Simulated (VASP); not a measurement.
# TiH (P4_2/mmc) in VASP: single point with PBE

Aim: the single point of TiH with PBE.

All numbers are computed with VASP 6.6.1; they aren't measurements. Logs are shortened: lines on timing, memory, paths and dates and some standing lists are left out, and cuts for length are marked.

## 1. Starting point

The structure is tetragonal, space group P4_2/mmc (No. 131). The conventional cell has a = 2.947 Å, b = 2.947 Å, c = 4.568 Å, α = 90.00°, β = 90.00°, γ = 90.00°. Ti (site symmetry mmm) has 4 H at 1.86 Å as nearest neighbours. H (site symmetry -4m2) is surrounded by 4 Ti at 1.86 Å.

The cell comes from a database or a generator and needn't be the stable form of this composition.

## 2. Single point, PBE

File INCAR:

```
PREC     = Accurate       # precision mode
ENCUT    = 520            # plane-wave cutoff, eV
EDIFF    = 1E-7           # SCF threshold, eV
ISMEAR   = 0              # smearing method
SIGMA    = 0.1            # smearing width, eV
LREAL    = F              # projectors in reciprocal space
LASPH    = T              # aspherical terms in the spheres
NELM     = 100            # most SCF steps
ALGO     = Normal         # electronic algorithm
ISIF     = 2              # what is computed and relaxed
LWAVE    = F              # write WAVECAR
LCHARG   = F              # write CHGCAR
GGA      = PE             # functional
NBANDS   = 21             # bands
```

File KPOINTS:

```
Automatic mesh
0
Gamma
  6 6 4
```

File POSCAR:

```
TiH
1.0
    2.9474928400      0.0000000000      0.0000000000
    0.0000000000      2.9474928400      0.0000000000
    0.0000000000      0.0000000000      4.5681405100
Ti H
2 2
Direct
    0.5000000000      0.0000000000      0.5000000000
    0.0000000000      0.5000000000      0.0000000000
    0.0000000000      0.0000000000      0.2500000000
    0.0000000000      0.0000000000      0.7500000000
```

Potentials or basis: VASP PAW PBE potentials, release 64 (Ti_sv, H).

The run is started by

```console
> cat potpaw_PBE.64/Ti_sv/POTCAR potpaw_PBE.64/H/POTCAR > POTCAR
> mpirun -np 1 vasp_std > vasp.out
```

OUTCAR:

```text
PREC = Accurate
   ENCUT = 520
   EDIFF = 1E-7
   ISMEAR = 0
   LREAL = F
   LASPH = T
   NELM = 100
   ISIF = 2
   GGA = PE

 ion  position               nearest neighbor table
   1  0.500  0.000  0.500-   3 1.86   4 1.86   3 1.86   4 1.86
   2  0.000  0.500  0.000-   3 1.86   4 1.86   3 1.86   4 1.86
   3  0.000  0.000  0.250-   1 1.86   2 1.86   2 1.86   1 1.86
   4  0.000  0.000  0.750-   1 1.86   2 1.86   2 1.86   1 1.86

  LATTYP: Found a simple tetragonal cell.
 ALAT       =     2.9474928400
 C/A-ratio  =     1.5498393916

  Lattice vectors:

 A1 = (   2.9474928400,   0.0000000000,   0.0000000000)
 A2 = (   0.0000000000,   2.9474928400,   0.0000000000)
 A3 = (   0.0000000000,   0.0000000000,   4.5681405100)

Analysis of symmetry for initial positions (statically):
=====================================================================
 Subroutine PRICEL returns:
 Original cell was already a primitive cell.

 Routine SETGRP: Setting up the symmetry group for a
 simple tetragonal supercell.

 Subroutine GETGRP returns: Found 16 space group operations
 (whereof  8 operations were pure point group operations)
 out of a pool of 16 trial point group operations.

The static configuration has the point symmetry D_2h.
 The point group associated with its full space group is D_4h.

Analysis of symmetry for dynamics (positions and initial velocities):
=====================================================================
 Subroutine PRICEL returns:
 Original cell was already a primitive cell.

 Routine SETGRP: Setting up the symmetry group for a
 simple tetragonal supercell.

 Subroutine GETGRP returns: Found 16 space group operations
 (whereof  8 operations were pure point group operations)
 out of a pool of 16 trial point group operations.

The dynamic configuration has the point symmetry D_2h.
 The point group associated with its full space group is D_4h.

 Subroutine INISYM returns: Found 16 space group operations
 (whereof  8 operations are pure point group operations),
 and found     1 'primitive' translations

----------------------------------------------------------------------------------------

                                     Primitive cell

  volume of cell :      39.6867

  direct lattice vectors                    reciprocal lattice vectors
     2.947492840  0.000000000  0.000000000     0.339271392  0.000000000  0.000000000
     0.000000000  2.947492840  0.000000000     0.000000000  0.339271392  0.000000000
     0.000000000  0.000000000  4.568140510     0.000000000  0.000000000  0.218907452

  length of vectors
     2.947492840  2.947492840  4.568140510     0.339271392  0.339271392  0.218907452

  position of ions in fractional coordinates (direct lattice)
     0.500000000  0.000000000  0.500000000
     0.000000000  0.500000000  0.000000000
     0.000000000  0.000000000  0.250000000
     0.000000000  0.000000000  0.750000000

  ion indices of the primitive-cell ions
   primitive index   ion index
                 1           1
                 2           2
                 3           3
                 4           4

----------------------------------------------------------------------------------------

 KPOINTS: Automatic mesh

Automatic generation of k-mesh.
 Grid dimensions read from file:
 generate k-points for:    6    6    4

 Generating k-lattice:

  Cartesian coordinates                     Fractional coordinates (reciprocal lattice)
     0.056545232  0.000000000  0.000000000     0.166666667  0.000000000  0.000000000
     0.000000000  0.056545232  0.000000000     0.000000000  0.166666667  0.000000000
     0.000000000  0.000000000  0.054726863     0.000000000  0.000000000  0.250000000

  Length of vectors
     0.056545232  0.056545232  0.054726863

  Shift w.r.t. Gamma in fractional coordinates (k-lattice)
     0.000000000  0.000000000  0.000000000

 Subroutine IBZKPT returns following result:
 ===========================================

 Found     30 irreducible k-points:

 Following reciprocal coordinates:
            Coordinates               Weight
  0.000000  0.000000  0.000000      1.000000
  0.166667  0.000000  0.000000      4.000000
  0.333333  0.000000  0.000000      4.000000
  0.500000  0.000000  0.000000      2.000000
  0.166667  0.166667  0.000000      4.000000
  0.333333  0.166667  0.000000      8.000000
[... 16 lines left out ...]
  0.333333  0.000000  0.500000      4.000000
  0.500000  0.000000  0.500000      2.000000
 [... further k-points ...]
   k-points           NKPTS =     30   k-points in BZ     NKDIM =     30   number of bands    NBANDS=     21
   number of dos      NEDOS =    301   number of ions     NIONS =      4
   total plane-waves  NPLWV =  20736
   dimension x,y,z NGX =    24 NGY =   24 NGZ =   36
   dimension x,y,z NGXF=    48 NGYF=   48 NGZF=   72
   ions per type =               2   2
   NGX,Y,Z   is equivalent  to a cutoff of  13.54, 13.54, 13.10 a.u.
   NGXF,Y,Z  is equivalent  to a cutoff of  27.07, 27.07, 26.20 a.u.
 SYSTEM =  unknown system
   PREC   = accura    normal or accurate (medium, high low for compatibility)
   ISTART =      0    job   : 0-new  1-cont  2-samecut
   ICHARG =      2    charge: 1-file 2-atom 10-const
   ISPIN  =      1    spin polarized calculation?
   LNONCOLLINEAR =      F non collinear calculations
   LSORBIT =      F    spin-orbit coupling
   LASPH  =      T    aspherical Exc in radial PAW
   ENCUT  =  520.0 eV  38.22 Ry    6.18 a.u.   5.48  5.48  8.49*2*pi/ulx,y,z
   NELM   =    100;   NELMIN=  2; NELMDL= -5     # of ELM steps
   EDIFF  = 0.1E-06   stopping-criterion for ELM
   LREAL  =      F    real-space projection
   EDIFFG = 0.1E-05   stopping-criterion for IOM
   NSW    =      0    number of steps for IOM
   IBRION =     -1    ionic relax: 0-MD 1-quasi-New 2-CG
   NFREE  =      0    steps in history (QN), initial steepest desc. (CG)
   ISIF   =      2    stress and relaxation
   ISYM   =      2    0-nonsym 1-usesym 2-fastsym
   POTIM  = 0.5000    time-step for ionic-motion
   TEBEG  =    0.0;   TEEND  =   0.0 temperature during run
   PSTRESS=    0.0 pullay stress
   NELECT =      26.0000    total number of electrons
   NUPDOWN=      -1.0000    fix difference up-down
   EMIN   =  10.00;   EMAX   =-10.00  energy-range for DOS
   EFERMI =   0.00;   METHOD = LEGACY
   ISMEAR =     0;   SIGMA  =   0.10  broadening in eV -4-tet -1-fermi 0-gaus
   EFERMI_NEDOS =   21; number of points for ismear=-14 and -15
   IALGO  =     38    algorithm
   IMIX   =      4    mixing-type and parameters
     AMIX     =   0.40;   BMIX     =  1.00
     AMIX_MAG =   1.60;   BMIX_MAG =  1.00
  volume/ion in A,a.u.               =       9.92        66.95
  Fermi-wavevector in a.u.,A,eV,Ry     =   1.421841  2.686889 27.505961  2.021631
  Thomas-Fermi vector in A             =   2.542608
   LORBIT       =      0    0 simple, 1 ext, 2 COOP (PROOUT), +10 PAW based schemes
   GGA     = PE    functional components
   LHFCALC =     F    Hartree Fock is set to
   AEXX    =    0.0000 exact exchange contribution
   IVDW    =     0    specifies the selected vdW correction
   LEPSILON=     F    determine dielectric tensor
   LRPA    =     F    only Hartree local field effects (RPA)
 non-spin polarized calculation
 Gauss-broadening in eV      SIGMA  =   0.10
  energy-cutoff  :      520.00
  volume of cell :       39.69
 maximum number of plane-waves:      1089
 NGX is ok and might be reduce to    24
   NGX = 11   NGY = 11   NGZ = 17

 number of electron      25.9999998 magnetization

 Free energy of the ion-electron system (eV)
  ---------------------------------------------------
  ext. energy  EPLUGINS =         0.00000000
  ---------------------------------------------------
  free energy    TOTEN  =       -23.91010902 eV

  energy without entropy =      -23.89721579  energy(sigma->0) =      -23.90366241

 E-fermi :   7.5409     XC(G=0): -11.4409

 val. band max:        7.5241112878   @ k =   0.3333   0.0000   0.5000
 cond. band min:       7.5792428910   @ k =   0.1667   0.1667   0.0000
 fundamental gap:      0.0551316032
 Fermi energy:         7.5409153155

 k-point     1 :       0.0000    0.0000    0.0000
  band No.  band energies     occupation
      1     -49.3730      2.00000
      2     -49.2902      2.00000
      3     -25.8258      2.00000
      4     -25.4891      2.00000
      5     -25.4891      2.00000
      6     -25.3866      2.00000
[... 13 lines left out ...]
     20      10.6487      0.00000
     21      15.2436      0.00000

 k-point     2 :       0.1667    0.0000    0.0000
  band No.  band energies     occupation
      1     -49.3584      2.00000
      2     -49.2867      2.00000
      3     -25.7861      2.00000
      4     -25.5729      2.00000
      5     -25.4760      2.00000
      6     -25.4313      2.00000
[... 13 lines left out ...]
     20      11.1025      0.00000
     21      14.9469      0.00000

 k-point     3 :       0.3333    0.0000    0.0000
  band No.  band energies     occupation
      1     -49.3253      2.00000
      2     -49.2836      2.00000
      3     -25.7406      2.00000
      4     -25.6848      2.00000
      5     -25.5997      2.00000
      6     -25.4637      2.00000
[... 13 lines left out ...]
     20      12.4969      0.00000
     21      12.7513      0.00000
[... 457 lines left out ...]
 k-point    23 :       0.3333    0.0000    0.5000
  band No.  band energies     occupation
      1     -49.3062      2.00000
      2     -49.3026      2.00000
      3     -25.8339      2.00000
      4     -25.7206      2.00000
      5     -25.4822      2.00000
      6     -25.4518      2.00000
[... 13 lines left out ...]
     20      10.3844      0.00000
     21      14.5010      0.00000

 k-point    24 :       0.5000    0.0000    0.5000
  band No.  band energies     occupation
      1     -49.2977      2.00000
      2     -49.2928      2.00000
      3     -25.9190      2.00000
      4     -25.7818      2.00000
      5     -25.4771      2.00000
      6     -25.4506      2.00000
[... 13 lines left out ...]
     20      10.6178      0.00000
     21      13.4759      0.00000

 [... further k-points ...]

------------------------ aborting loop because EDIFF is reached ----------------------------------------

  FORCE on cell =-STRESS in cart. coord.  units (eV):
  Direction    XX          YY          ZZ          XY          YZ          ZX
  --------------------------------------------------------------------------------------
  -------------------------------------------------------------------------------------
  Total        0.2060947      0.2060947      0.2656776     -0.0000000      0.0000000      0.0000000
  in kB        8.3201725      8.3201725     10.7255739     -0.0000000      0.0000000      0.0000000
  external PRESSURE =       9.1219730 kB  Pullay stress =       0.0000000 kB

 VOLUME and BASIS-vectors are now :
 -----------------------------------------------------------------------------
  energy-cutoff  :      520.00
  volume of cell :       39.69
      direct lattice vectors                 reciprocal lattice vectors
     2.947492840  0.000000000  0.000000000     0.339271392  0.000000000  0.000000000
     0.000000000  2.947492840  0.000000000     0.000000000  0.339271392  0.000000000
     0.000000000  0.000000000  4.568140510     0.000000000  0.000000000  0.218907452

 POSITION                                       TOTAL-FORCE (eV/Angst)
 -----------------------------------------------------------------------------------
      1.47375      0.00000      2.28407         0.000000     -0.000000      0.000000
      0.00000      1.47375      0.00000         0.000000     -0.000000      0.000000
      0.00000      0.00000      1.14204        -0.000000      0.000000      0.000000
      0.00000      0.00000      3.42611         0.000000     -0.000000     -0.000000
 -----------------------------------------------------------------------------------
    total drift:                                0.000000      0.000000     -0.000000

  FREE ENERGIE OF THE ION-ELECTRON SYSTEM (eV)
  ---------------------------------------------------
  free  energy   TOTEN  =       -23.9101090241 eV

  energy  without entropy=      -23.8972157874  energy(sigma->0) =      -23.90366241
```

It took 13 s on 1 thread of Intel Xeon Platinum 8488C (Sapphire Rapids), shared host; peak memory 0.16 GiB.

What came out:

```yaml
Free_energy: -23.9101 eV
Pressure: 0.9 GPa
Band_gap_on_the_k_mesh: none (metal or under the smearing width)
```
